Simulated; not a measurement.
A first try at a calculation of the elastic constants of BaZrO₃, space group Pm-3m, using the DFT code, driven from Python.

`bazro3_elastic.py`:
```python
'''Stiffness tensor and moduli of BaZrO3.'''

import dft as az
import numpy as np


def main() -> None:
    cell = (
        az.Lattice.cubic(4.19134)
        .space_group(221)
        .atom('Ba', (0.0, 0.0, 0.0))
        .atom('Zr', (0.5, 0.5, 0.5))
        .atom('O', (0.0, 0.5, 0.5))
    )

    calc = (
        cell.calculation()
        .pseudopotentials('paw')
        .basis(550)
        .functional('pbe')
        .occupations('fermi_dirac', width=0.01)
        .kpoints(5, 5, 5)
    )
    outcome = calc.elastic('relaxed_ion', amplitude=0.2).run(threads=1, backend='cpu')
    elastic = outcome.elastic

    print('C_ij (GPa), Voigt order xx yy zz yz xz xy')
    for row in elastic.c_gpa:
        print(' '.join(f'{value:8.1f}' for value in row))
    print('smallest eigenvalue of C:', round(elastic.stability.min_eigenvalue_gpa, 1), 'GPa; stable:', elastic.stability.stable)
    # averaged moduli need a positive definite tensor
    if elastic.stability.min_eigenvalue_gpa > 0:
        m = elastic.moduli
        print(f'K = {m.k_hill_gpa:.1f}, G = {m.g_hill_gpa:.1f}, E = {m.youngs_gpa:.1f} GPa, Poisson ratio {m.poisson:.3f}, K/G = {m.k_hill_gpa / m.g_hill_gpa:.2f}')
        S = np.linalg.inv(elastic.c_gpa)
        print('Young modulus along x, y, z (GPa):', np.round(1 / np.diag(S)[:3], 1))
        print('linear compressibility along x, y, z (1/TPa):', np.round(1000 * S[:3, :3].sum(axis=1), 2))


if __name__ == '__main__':
    main()
```

```console
$ python bazro3_elastic.py
Traceback (most recent call last):
  File "bazro3_elastic.py", line 41, in <module>
    main()
    ~~~~^^
  File "bazro3_elastic.py", line 24, in main
    outcome = calc.elastic('relaxed_ion', amplitude=0.2).run(threads=1, backend='cpu')
  ...
dft.RefusalError: invalid value for `elastic.amplitude`: must be finite and in (0, 0.1); got 0.2
```
(Library frames cut from the traceback.)

Find the fault and give the corrected script.

The fault: amplitude far too large. Mended:

```diff
--- before
+++ after
@@ -23,3 +23,3 @@
     )
-    outcome = calc.elastic('relaxed_ion', amplitude=0.2).run(threads=1, backend='cpu')
+    outcome = calc.elastic('relaxed_ion', amplitude=0.003).run(threads=1, backend='cpu')
     elastic = outcome.elastic
```

After the fix:

```console
$ python bazro3_elastic.py
C_ij (GPa), Voigt order xx yy zz yz xz xy
   325.1     88.3     88.3     -0.0     -0.0     -0.0
    88.3    325.1     88.3     -0.0     -0.0     -0.0
    88.3     88.3    325.1     -0.0     -0.0     -0.0
     0.0     -0.0      0.0     86.2     -0.0      0.0
    -0.0      0.0      0.0     -0.0     86.2     -0.0
    -0.0      0.0      0.0     -0.0     -0.0     86.2
smallest eigenvalue of C: 86.2 GPa; stable: True
K = 167.2, G = 97.9, E = 245.7 GPa, Poisson ratio 0.255, K/G = 1.71
Young modulus along x, y, z (GPa): [287.4 287.4 287.4]
linear compressibility along x, y, z (1/TPa): [1.99 1.99 1.99]
```

Notes:
- Spin is left out of this run.
- A positive definite tensor excludes instabilities under uniform strain alone; phonons elsewhere in the zone can still be imaginary.
- The cell stands under 4.0 GPa at these settings.
- The structure is a deposited one; some such entries were measured under pressure or heat, so a shift against it needn't be the functional's error alone.
- The constants belong to the cell that was strained; where it wasn't relaxed first it may be under stress.
- Wall time of the script: 38 s on 1 thread of Arm Neoverse V1 (shared host), peak memory 0.49 GiB.

(A comment or docstring line of the script was reworded after the run, the code is as it ran; lines on the test bed's own set-up are left out of the output.)
